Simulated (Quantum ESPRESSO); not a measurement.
**LaAs under changes of volume**

One of the cells (29.090 Å³/atom); the others are scaled copies at fixed shape and fractional positions:

```
La As
1.0
     0.00000    3.07550    3.07550
     3.07550    0.00000    3.07550
     3.07550    3.07550    0.00000
La As
1 1
Direct
  0.50000 0.50000 0.50000
  0.00000 0.00000 0.00000
```

| Property | Result |
| --- | --- |
| Program | Quantum ESPRESSO 7.5 |
| Functional | PBE |
| Potentials or basis | SSSP 1.3 efficiency PBE |
| Cutoff | 748 eV |
| Density cutoff | 5987 eV |
| k mesh | 8 × 8 × 8 |
| Occupations | fermi-dirac, width 0.05 eV |
| Spin | no spin polarisation |

| volume (Å³/atom) | energy over the lowest point (meV/atom) | pressure (GPa) |
| --- | --- | --- |
| 27.345 | 46.44 | 6.5 |
| 27.927 | 25.97 | 4.7 |
| 28.508 | 11.76 | 3.1 |
| 29.090 | ? | ? |
| 29.672 | 0.00 | 0.2 |
| 30.254 | 1.44 | -1.0 |
| 30.836 | 7.17 | -2.1 |

Problem. What does the run at 29.090 Å³/atom give?

Solution. Energy over the lowest point 3.28 meV/atom; pressure 1.6 GPa.

Worked out: A Birch-Murnaghan fit of order 3 (a polynomial in V^(-2/3)) to the other rows has its minimum at 29.78 Å³/atom with B0 = V·E''(V) = 65 GPa and B' = 3.8. It gives 3.29 meV/atom at 29.090 Å³/atom, against the run's 3.28, and -dE/dV = 1.6 GPa, against 1.6.

Energies are extrapolated to zero smearing.

Cost: 7 timed runs behind this (PBE single point; inputs of 2 atoms) took 61 to 83 s of wall time each (median 73 s), on one thread of Intel Xeon Platinum 8559C (Emerald Rapids). Launch command: `OMP_NUM_THREADS=1 pw.x -in pw.in > pw.out`. The hosts were shared, so the times are rough.
